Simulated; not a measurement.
## Phonon spectrum of AlCu3

Theory: DFT PBEsol, scalar-relativistic, plane waves, PAW. Plane waves to 420 eV; Γ-centred k mesh 12×12×12; Fermi-Dirac smearing of 0.15 eV. No spin polarisation. Phonons by linear response, acoustic sum rule imposed.

The cell, relaxed at this level:
```
CELL_PARAMETERS angstrom
3.63242 0.00000 0.00000
0.00000 3.63242 0.00000
0.00000 0.00000 3.63242
ATOMIC_POSITIONS crystal
Al 0.00000 0.00000 0.00000
Cu 0.50000 0.50000 0.00000
Cu 0.50000 0.00000 0.50000
Cu 0.00000 0.50000 0.50000
```

In a metal, frequencies and elastic constants depend on the k mesh and the smearing, soft modes and shear constants most. Some empty bands missed the eigensolver's threshold.

Force constants from linear response on a 4×4×4 q mesh.

Path: Γ–X–M–Γ–R–X | R–M. Distance along the path (Å⁻¹), then the branches (cm⁻¹, negative for imaginary):
```
0.000  0 0 0 165 165 165 199 199 199 303 303 303
0.216  40 40 56 165 165 166 198 198 198 301 301 302
0.432  77 77 107 162 162 164 194 196 196 295 295 299
0.649  108 108 146 152 152 159 187 198 198 289 289 296
0.865  127 127 140 140 155 163 183 199 199 286 286 294
1.081  115 127 132 142 153 162 188 196 201 285 289 295
1.297  101 124 131 146 148 155 188 199 205 282 295 298
1.514  105 124 139 143 144 156 176 207 208 279 300 300
1.730  116 127 134 134 159 159 160 209 210 278 301 301
2.035  93 129 132 142 150 160 179 197 213 281 297 302
2.341  63 99 149 149 163 168 171 190 211 289 292 303
2.647  34 55 88 163 164 166 192 196 202 298 299 303
2.953  0 0 0 165 165 165 199 199 199 303 303 303
3.327  51 51 108 161 166 166 190 190 206 294 301 301
3.702  89 89 144 159 159 166 166 168 223 287 302 302
4.076  114 114 130 135 135 144 144 163 233 305 310 310
4.451  114 114 128 128 128 138 138 138 243 314 314 314
4.757  115 119 128 128 134 140 141 157 236 308 311 311
5.062  109 121 129 130 146 151 164 187 220 294 302 303
5.368  112 124 133 135 154 161 190 191 205 286 291 296
5.674  127 127 140 140 155 163 183 199 199 286 286 294
5.782  114 116 128 129 129 139 139 141 242 314 314 314
5.998  113 126 127 130 130 142 142 158 235 307 311 311
6.215  114 127 132 132 143 150 150 184 223 294 306 306
6.431  116 127 134 134 158 158 158 207 211 280 302 302
```

Whether AlCu3 exists in this form wasn't checked.